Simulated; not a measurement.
SrBiIO2: reading a single point

```
I O Sr Bi
1.0
     5.95274    0.00000    0.00000
     2.97637   -6.85990    0.00000
     0.00000    0.00000   -5.81488
I O Sr Bi
2 4 2 2
Cartesian
  5.9527 -3.5054 -4.3612
  2.9764 -3.3545 -1.4537
  1.4703 0.0000 0.0000
  4.4824 0.0000 -2.9074
  4.4824 0.0000 0.0000
  1.4703 0.0000 -2.9074
  2.9764 -1.3034 -4.3612
  5.9527 -5.5565 -1.4537
  2.9764 -5.8460 -4.3612
  5.9527 -1.0139 -1.4537
```

The numbers come from plane-wave PAW DFT: PBE, no spin polarisation, 420 eV, 5×5×5 Γ-centred k points, gaussian occupations (width 0.1433 eV). Nothing was relaxed.

Q: Where is the largest force?

A: The largest is on O3 (and as large on other atoms): 1.18 eV/Å, components (-1.18, 0.00, 0.00). It makes 50° with the line to a nearest neighbour, Bi10 at 2.30 Å.

Q: What is the band gap?

A: The gap is 2.79 eV, indirect (the least direct gap found is 3.06 eV).

Q: Is the cell too large or too small?

A: The pressure is -1.0 GPa (compression positive), so with the atoms held at these fractions the cell would first shrink; the forces are large, so a full relaxation may end otherwise. The principal stresses -2.3, -0.4, -0.2 GPa differ, so its shape would change too.

Q: Describe some of the short contacts.

A: O–Bi at 2.30 Å: least valence density 0.49 e/Å³ and ELF 0.26 there. O–Sr at 2.47 Å: least valence density 0.27 e/Å³ and ELF 0.11 there, a closed-shell (ionic or weak) contact. I–Sr at 3.56 Å: least valence density 0.08 e/Å³ and ELF 0.06 there, a closed-shell (ionic or weak) contact. These are pseudo-fields; inside the PAW spheres they differ from the all-electron ones.

Origin: a database entry at a rescaled volume. Caveats: no spin-orbit coupling, which can shift this gap by tenths of an eV.

The run behind this (10 atoms in its input) took 1.9 min (wall time) on one thread (processor not recorded). The program was a development build.
